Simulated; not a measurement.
## AgI, one cell by several methods

```
Ag I
1.0
     4.58000    0.06870    0.06870
    -2.23050    3.93205    0.02515
     0.11265    0.11265    7.51000
Ag I
2 2
Direct
  0.33333 0.66667 0.00000
  0.66667 0.33333 0.50000
  0.33333 0.66667 0.37500
  0.66667 0.33333 0.87500
```

Atom numbers follow the list: Ag1, Ag2, I3, I4.

The cell is COD entry 1011050, as deposited and not checked against the literature; nothing was relaxed. It is an old determination, and later ones may differ. The listed cell was then made from it by scaling, straining or moving an atom.

No spin–orbit coupling, which matters for the heavy atoms here.

Methods: DFT, LDA, PAW with the program's default frozen-core files, scalar-relativistic; DFT, LDA, all-electron LAPW, scalar-relativistic.

For PAW: a Γ-centred 8×8×4 k mesh, Fermi–Dirac smearing of 0.01 eV, cutoff 420 eV, no spin polarisation; the PAW files were made with PBE, and the program remakes their frozen cores for this functional. LAPW targets a basis error of 0.5 meV/atom. The runs share mesh, smearing and spin set-up. Plane-wave (PAW) pressures include the program's estimate of the Pulay term.

Stress and pressure are positive in compression.

The change that made this cell: equal xy, yz and zx engineering shear strains of +3 %.

PAW results:

```
              quantity     PAW
        pressure (GPa)   -2.18
       stress xx (GPa)   -2.11
       stress zz (GPa)   -2.32
       stress yz (GPa)   -0.33
       stress xz (GPa)   -0.33
       stress xy (GPa)   -0.55
force on Ag1, x (eV/Å)  -0.126
force on Ag2, y (eV/Å)  -0.053
 force on I3, y (eV/Å)   0.054
 force on I4, x (eV/Å)   0.150
         band gap (eV)   1.042
```

Task: What does full-potential LAPW give for the same quantities?

Result: 
| quantity | LAPW |
| --- | --- |
| pressure (GPa) | -2.18 |
| stress xx (GPa) | -2.10 |
| stress zz (GPa) | -2.31 |
| stress yz (GPa) | -0.33 |
| stress xz (GPa) | -0.33 |
| stress xy (GPa) | -0.55 |
| force on Ag1, x (eV/Å) | -0.126 |
| force on Ag2, y (eV/Å) | -0.053 |
| force on I3, y (eV/Å) | 0.054 |
| force on I4, x (eV/Å) | 0.150 |
| band gap (eV) | 1.040 |

Run times: of two timed runs behind this (inputs of 4 atoms), the shorter needed 27 s of wall time and the longer 4.7 min, on one thread of Intel Xeon 6975P-C (Granite Rapids). Launch command: `dft run input.yaml --threads 1 --pin off --max-ram 6144MiB --backend cpu --events-out ev --progress --plain --runs-dir out`. The hosts were shared with other jobs. The program was a development build.
